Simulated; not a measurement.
# TiPbO3: response to strain, part 2 of 2

TiPbO3 is deformed so: zz strain of -3 %. What stress and forces result, by LAPW, PAW and all-electron datasets made for the crystal?

DFT PBE; a database cell (COD). «Crystal datasets» are all-electron PAW datasets made for this crystal.

### 5 All-electron PAW on datasets made for the crystal

The input, input.yaml:

```yaml
crystal:
  lattice:
    - [3.8992, 0.0, 0.0]
    - [0.0, 3.8992, 0.0]
    - [0.0, 0.0, 4.025403]
  atoms:
    - { symbol: Ti, position: [0.5, 0.5, 0.5382] }
    - { symbol: Pb, position: [0.0, 0.0, 0.0] }
    - { symbol: O, position: [0.5, 0.5, 0.113] }
    - { symbol: O, position: [0.5, 0.0, 0.615] }
    - { symbol: O, position: [0.0, 0.5, 0.615] }
kpoints:
  mp_grid: { grid: [9, 9, 8] }
scf:
  occupations: { method: fermi_dirac, width: 0.03 }
hamiltonian:
  xc: pbe
  pseudopotentials: { kind: all_electron, datasets: crystal }
output:
  forces: true
  stress: true
  eigenvalues: true
  efg: { contact_densities: true }
```

The run is started by

```console
dft run input.yaml --threads 2 --pin off --max-ram 8192MiB --backend cpu --events-out ev --progress --plain --runs-dir out
```

Output:

```text
hamiltonian.pseudopotentials.datasets: crystal makes datasets for this crystal and solves the spheres of its atoms anew in each pass: cutoff 580.0 eV, the density's 2320.0 eV; for an error of 0.50 meV an atom under PBE, 2.5 meV for the cell; an energy difference from a run of another recipe may be off by several times the error for the cell, under r2SCAN by more, where some 0.1 meV an atom stays at smaller errors; O in spheres of 0.799 Å, 6 of its electrons in bands; Ti in spheres of 0.910 Å, 12 of its electrons in bands; Pb in spheres of 1.376 Å, 14 of its electrons in bands
Pb: output.efg is read without spin–orbit coupling, which moves field gradients at and beside such atoms by some per cent and up to a factor of two; PAW files take it under magnetization.noncollinear and magnetization.spin_orbit
Engine: dft
Pseudopotentials: kind: all_electron
Pseudopotential: Ti, paw, valence charge 12, recommended cutoff 580 eV (normal), Koelling and Harmon's equation, gaussian nucleus
Pseudopotential: Pb, paw, valence charge 14, recommended cutoff 580 eV (normal), Koelling and Harmon's equation, gaussian nucleus
Pseudopotential: O, paw, valence charge 6, recommended cutoff 580 eV (normal), Koelling and Harmon's equation, gaussian nucleus
Functional definition: PBE
  parameter kappa = 0.804
  parameter beta = 0.06672455060314922
  exchange = pbe_x(kappa = kappa, mu = beta*pi^2/3)
  correlation = pbe_c(beta = beta)
Crystal: 5 atoms, lattice volume = 61.201 Å³
Basis set: ecut = 580 eV, 1919 PW (Γ), exchange–correlation on 64×64×64 points (8 copies of the dense FFT grid, shifted against one another)
Bands: 27, of which v1, the nominal top of the filled ones, is band 22 counted from 1 (21 counted from 0)
Symmetry: 8 space group operations
Space group: P4mm (ITA 99), of the structure as read, at distance tolerance 3.9e-5 Å
k-points: 75 of 648 (time reversal used)
Non-local potential: Ti, projectors of the file, l = 0: 2, l = 1: 2, l = 2: 2
Non-local potential: Pb, projectors of the file, l = 0: 1, l = 1: 1, l = 2: 2
Non-local potential: O, projectors of the file, l = 0: 1, l = 1: 1
PAW form: soft (Blöchl's): semilocal exchange-correlation on the pseudo side does not see the compensation charge
PAW one-centre angular grid: Ti, 590 points (default); XC on its mesh's 1815 points in the sphere
PAW one-centre angular grid: Pb, 590 points (default); XC on its mesh's 1809 points in the sphere
PAW one-centre angular grid: O, 110 points (default); XC on its mesh's 1871 points in the sphere
Initial density: superposition of atomic densities (neutral atoms: chi_scale 0, normalization atom)
Initial wavefunctions: pseudopotential atomic-orbital guess
Functional: x = pbe(κ = 0.804, μ = 0.2195149727645171), c = pbe(β = 0.06672455060314922)
iter 1 solved again at ethr=5.99e-2 eV; its pass at ethr=1.00e-1 eV (dr2=2.63e1 eV) is discarded
SCF iter   1: F=—  HF=-597455.512260 eV  |F-HF|=—  |Δ(HF+E_count)|=         —  Δρ=2.12e-1  dr2=2.67e1  ethr=5.99e-2  ⟨swp⟩=2.0  Hψ=9356  notcnv=0
preconditioner: auto → Resta (q_TF=auto, 2.582 Å⁻¹)  ε∞=5.0  [insulator: Δε(μ)=3.896 eV  Ē_g=14.159 eV  σ=0.030 eV  W_gap=1.00  n_scr=18 (ndim 8)  ℏωp=28.5 eV  f_vac=0.000  D(μ)=0.00/eV (n_scr^D=0)  ε∞_Penn≈5.0]
SCF iter   2: F=—  HF=-597449.716495 eV  |F-HF|=—  |Δ(HF+E_count)|=    5.80e0  Δρ=9.45e-2  dr2=4.26e0  ethr=5.99e-2  ⟨swp⟩=4.0  Hψ=5354  notcnv=0  defer=13
SCF iter   3: F=—  HF=-597449.203685 eV  |F-HF|=—  |Δ(HF+E_count)|=   5.13e-1  Δρ=3.43e-2  dr2=7.49e-1  ethr=9.68e-3  ⟨swp⟩=3.5  Hψ=4557  notcnv=0  defer=1
SCF iter   4: F=—  HF=-597449.044569 eV  |F-HF|=—  |Δ(HF+E_count)|=   1.59e-1  Δρ=2.17e-2  dr2=2.94e-1  ethr=1.70e-3  ⟨swp⟩=3.6  Hψ=5036  notcnv=0  defer=1
iter 5 solved again at ethr=6.36e-5 eV; its pass at ethr=6.68e-4 eV (dr2=2.80e-2 eV) is discarded
SCF iter   5: F=—  HF=-597449.001063 eV  |F-HF|=—  |Δ(HF+E_count)|=   4.35e-2  Δρ=6.52e-3  dr2=2.82e-2  ethr=6.36e-5  ⟨swp⟩=4.3  Hψ=9784  notcnv=0  defer=85
SCF iter   6: F=—  HF=-597448.997123 eV  |F-HF|=—  |Δ(HF+E_count)|=   3.94e-3  Δρ=2.09e-3  dr2=2.41e-3  ethr=6.36e-5  ⟨swp⟩=3.8  Hψ=4869  notcnv=0  defer=10
SCF iter   7: F=—  HF=-597448.998962 eV  |F-HF|=—  |Δ(HF+E_count)|=   1.84e-3  Δρ=1.64e-3  dr2=1.61e-3  ethr=5.47e-6  ⟨swp⟩=4.2  Hψ=5065  notcnv=0  defer=8
SCF iter   8: F=—  HF=-597448.998759 eV  |F-HF|=—  |Δ(HF+E_count)|=   2.02e-4  Δρ=5.56e-4  dr2=1.98e-4  ethr=3.67e-6  ⟨swp⟩=3.7  Hψ=4724  notcnv=0  defer=25
SCF iter   9: F=—  HF=-597448.998742 eV  |F-HF|=—  |Δ(HF+E_count)|=   1.73e-5  Δρ=1.51e-4  dr2=1.20e-5  ethr=4.49e-7  ⟨swp⟩=4.2  Hψ=4787  notcnv=0  defer=2
SCF iter  10: F=—  HF=-597448.998694 eV  |F-HF|=—  |Δ(HF+E_count)|=   4.76e-5  Δρ=4.72e-5  dr2=1.45e-6  ethr=2.73e-8  ⟨swp⟩=3.6  Hψ=4281  notcnv=0  defer=27
SCF iter  11: F=—  HF=-597448.998694 eV  |F-HF|=—  |Δ(HF+E_count)|=   2.34e-7  Δρ=1.27e-5  dr2=1.10e-7  ethr=3.29e-9  ⟨swp⟩=3.9  Hψ=4501  notcnv=0  defer=3
SCF iter  12: F=-597448.998694 eV  HF=-597448.998694 eV  |F-HF|=7.33e-9  |Δ(HF+E_count)|=   5.01e-9  Δρ=4.47e-6  dr2=9.88e-9  ethr=2.50e-10  ⟨swp⟩=3.5  Hψ=4713  notcnv=0  defer=13
SCF 1 converged in 12 iterations: F = -597448.998696 eV  dr2 = 9.88e-9
  Residual-converged pass: ⟨swp⟩=3.7  Hψ=4858  notcnv=0  max |occ|·‖R‖ = 6.5e-6 eV (tolerance 6.7e-6 eV)  dr2=9.79e-9  dr2_onsite=1.07e-8  max |Δocc| = 8.3e-19
SCF converged after 12 iterations
Free energy (F): -597448.998696 eV
Harris-Foulkes:  -597448.998696 eV  (|F-HF|=7.33e-9)
Internal energy: -597448.998696 eV  (E = F + TS)
E sigma→0 (E₀):  -597448.998696 eV
Past the cutoff: the bands carry plane waves up to 1.75 times it, of which those up to 1.5 times it add -0.000146 eV an atom, each by itself; the spheres take 0.000139 eV an atom off the energy for waves past 1.75 times it
By the cutoff:   a pressure is off by up to 0.006 GPa (1.2 times the spheres' own share and the shells' term, over an atom's volume, and 0.004 GPa: a bound that held against runs at twice the plane waves)
Past the cutoffs: a stress includes 0.0013 GPa for waves and charges beyond them, in addition to the slope of what the spheres take
In the spheres:  the bands' charges fall short by 2.5e-7 e at most (sound up to 1e-3)
Fermi energy:    14.220135 eV
--- Per-component energies (eV) ---
  The terms above E_closure are by the made datasets' own strengths, without shells solved beside the bands.
--- Forces (eV/Å), atoms counted from 1 ---
  atom   1  Ti     0.00000000     0.00000000     1.23791536
  atom   2  Pb     0.00000000     0.00000000     0.25194743
  atom   3  O     -0.00000000     0.00000000    -1.49976550
  atom   4  O      0.00000000    -0.00000000     0.00496865
  atom   5  O     -0.00000000    -0.00000000     0.00496865
  max |Σ_I F_I| component: 3.46e-5 eV/Å
--- Stress (GPa, compression-positive) ---
        8.800863      -0.000000       0.000000
       -0.000000       8.800863      -0.000000
        0.000000      -0.000000      16.565941
  P = ⅓ Tr σ = 11.3892 GPa (113.892 kbar)
--- PAW observables at the nuclei: V_zz in 10²¹ V/m², potentials from the cell's mean, atoms counted from 1 ---
  atom   1  Ti V_zz =    -0.756453   η = 0.0000   by run symmetry: allowed
            electrostatic potential = -2531.154759 V   contact ρ = 56840.267476 e/Å³
  atom   2  Pb V_zz =    -5.690758   η = 0.0000   by run symmetry: allowed
            electrostatic potential = -17481.337703 V   contact ρ = 16521666.063440 e/Å³
  atom   3  O  V_zz =    -1.453089   η = 0.0000   by run symmetry: allowed
            electrostatic potential = -628.484144 V   contact ρ = 2159.671728 e/Å³
  atom   4  O  V_zz =    -1.442460   η = 0.4463   by run symmetry: allowed
            electrostatic potential = -628.567874 V   contact ρ = 2158.472982 e/Å³
  atom   5  O  V_zz =    -1.442460   η = 0.4463   by run symmetry: allowed
            electrostatic potential = -628.567874 V   contact ρ = 2158.472983 e/Å³
--- Band table (eV; the first three rows and the last of 75) ---
  k-point 0: bands = ["-43.2376", "-19.7056", "-19.4936", "-19.4936", "-4.8983", "-3.8196", "-3.6407", "-2.1261", "-2.1261", "-2.0984", "-2.0454", "-1.8560", "7.3591", "9.2606", "9.2606", "9.8781", "10.9666", "10.9666", "11.5037", "11.5268", "11.9144", "11.9144", "15.1920", "16.3103"]
  k-point 1: bands = ["-43.2374", "-19.7131", "-19.4933", "-19.4933", "-4.8383", "-3.8038", "-3.6203", "-2.1312", "-2.1312", "-2.0980", "-2.0392", "-1.8755", "7.0652", "9.2696", "9.2696", "10.0588", "10.9045", "10.9045", "11.4317", "11.4751", "11.9502", "11.9502", "15.1921", "16.4546"]
  k-point 2: bands = ["-43.2371", "-19.7310", "-19.4927", "-19.4927", "-4.6890", "-3.7643", "-3.5714", "-2.1435", "-2.1435", "-2.0969", "-2.0243", "-1.9241", "6.5331", "9.2818", "9.2818", "9.8361", "10.7924", "10.7924", "11.4078", "11.8429", "12.0184", "12.0184", "15.1922", "16.8061"]
  k-point 74: bands = ["-43.2336", "-19.7488", "-19.5571", "-19.5571", "-3.7501", "-3.7289", "-3.5348", "-2.0598", "-2.0582", "-1.8554", "-1.6819", "-1.6703", "6.3504", "7.8621", "7.9300", "8.3950", "9.1162", "9.1583", "9.4170", "12.5394", "12.5610", "12.6872", "17.0436", "17.0780"]
```

Run time: 39 s. Hardware: 2 threads of Intel Xeon Platinum 8488C (Sapphire Rapids), shared host; peak memory 1.4 GiB.

In short: pressure 11.39 GPa; gap on the k mesh 1.93 eV; largest force 1.500 eV/Å; Vzz Ti1 -0.76 (η = 0.00), Pb2 -5.69 (η = 0.00), O3 -1.45 (η = 0.00), O4 -1.44 (η = 0.45) (10²¹ V/m²).

### 6 Side by side

Stress (GPa, compression positive):

```
          method    xx    yy     zz    yz    xz    xy
            LAPW  8.80  8.80  16.56  0.00  0.00  0.00
             PAW  8.80  8.80  16.71  0.00  0.00  0.00
crystal datasets  8.80  8.80  16.57  0.00  0.00  0.00
```

Forces (eV/Å):

```
atom  LAPW x  LAPW y  LAPW z  PAW x  PAW y   PAW z  crystal datasets x  crystal datasets y  crystal datasets z
 Ti1   0.000   0.000   1.237  0.000  0.000   1.262               0.000               0.000               1.238
 Pb2   0.000   0.000   0.252  0.000  0.000   0.250               0.000               0.000               0.252
  O3   0.000   0.000  -1.499  0.000  0.000  -1.523               0.000               0.000              -1.500
  O4   0.000   0.000   0.005  0.000  0.000   0.005               0.000               0.000               0.005
  O5   0.000   0.000   0.005  0.000  0.000   0.005               0.000               0.000               0.005
```

| method | pressure (GPa) | gap on the k mesh (eV) | largest force (eV/Å) | Vzz Ti1 (10²¹ V/m²) | Vzz Pb2 (10²¹ V/m²) | Vzz O3 (10²¹ V/m²) | SCF cycles, all passes |
| --- | --- | --- | --- | --- | --- | --- | --- |
| LAPW | 11.39 | 1.93 | 1.499 | – | – | – | 12 |
| PAW | 11.44 | 1.93 | 1.523 | -0.50 | -5.67 | -1.42 | 6 |
| crystal datasets | 11.39 | 1.93 | 1.500 | -0.76 | -5.69 | -1.45 | 12 |

### 7 Outcome

What follows sums up all 2 parts.

```
                                 quantity                                              value
                                 pressure  LAPW 11.39, PAW 11.44, crystal datasets 11.39 GPa
largest shear or deviatoric stress (LAPW)                                           5.17 GPa
```

**Reading.** The largest part of the stress beyond the pressure is 5.17 GPa in size, in the zz component; the atoms are carried along and not relaxed. No run of the undeformed cell stands beside it, so the pressure holds what the given cell had before the change. PAW: stress within 0.15 GPa of LAPW, forces within 25 meV/Å. Crystal datasets: stress within 0.01 GPa of LAPW, forces within 1 meV/Å. Spin-orbit coupling is left out, though the cell holds Pb; in elements this heavy it can shift bands and gaps by tenths of an eV.

The gaps are Kohn-Sham values of a semilocal functional, not quasiparticle or optical gaps. Such gaps usually fall short of the measured ones; spin-orbit coupling, left out here, narrows gaps with Pb, so the two errors partly cancel.
